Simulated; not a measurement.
Cell and atoms are relaxed with the symmetry kept. Start:

```yaml
crystal:
  lattice:
    - [5.32294, -3.07250, 0.00000]
    - [5.32294, 3.07250, 0.00000]
    - [-3.58563, 0.00000, 5.04671]
  atoms:
    - { symbol: Ba, position: [0.24870, 0.24870, 0.74580] }
    - { symbol: Ba, position: [0.75130, 0.75130, 0.25420] }
    - { symbol: Bi, position: [0.00000, 0.00000, 0.00000] }
    - { symbol: Bi, position: [0.50000, 0.50000, 0.50000] }
    - { symbol: O, position: [0.70990, 0.22470, 0.70620] }
    - { symbol: O, position: [0.77530, 0.29010, 0.29380] }
    - { symbol: O, position: [0.29010, 0.77530, 0.29380] }
    - { symbol: O, position: [0.22470, 0.70990, 0.70620] }
    - { symbol: O, position: [0.26040, 0.26040, 0.19980] }
    - { symbol: O, position: [0.73960, 0.73960, 0.80020] }
```

All numbers below come from DFT r2SCAN, scalar-relativistic, plane waves, PAW.

Plane waves to 500 eV, a k mesh through Γ of 8×8×8 on the computed 10-atom cell and Gaussian smearing (0.01 eV); no spin polarisation.

Q: What does it relax to?

A: The volume goes up by 0.07 Å³/atom to 16.57 Å³/atom, and the energy falls by 2.2 meV/atom. Final structure:
```
Ba Bi O
1.0
     5.32018   -3.07538   -0.00270
     5.32018    3.07538   -0.00270
    -3.58634    0.00000    5.06671
Ba Bi O
2 2 6
Direct
  0.24893 0.24893 0.74241
  0.75107 0.75107 0.25759
  0.00000 0.00000 0.00000
  0.50000 0.50000 0.50000
  0.70270 0.21819 0.69887
  0.78181 0.29730 0.30113
  0.29730 0.78181 0.30113
  0.21819 0.70270 0.69887
  0.26059 0.26059 0.18885
  0.73941 0.73941 0.81115
```

Spin–orbit coupling is left out, which can shift energies with elements as heavy as these.

Cost: 1 run of about 12 core-minutes, on Intel Xeon Platinum 8488C (Sapphire Rapids) (shared hosts).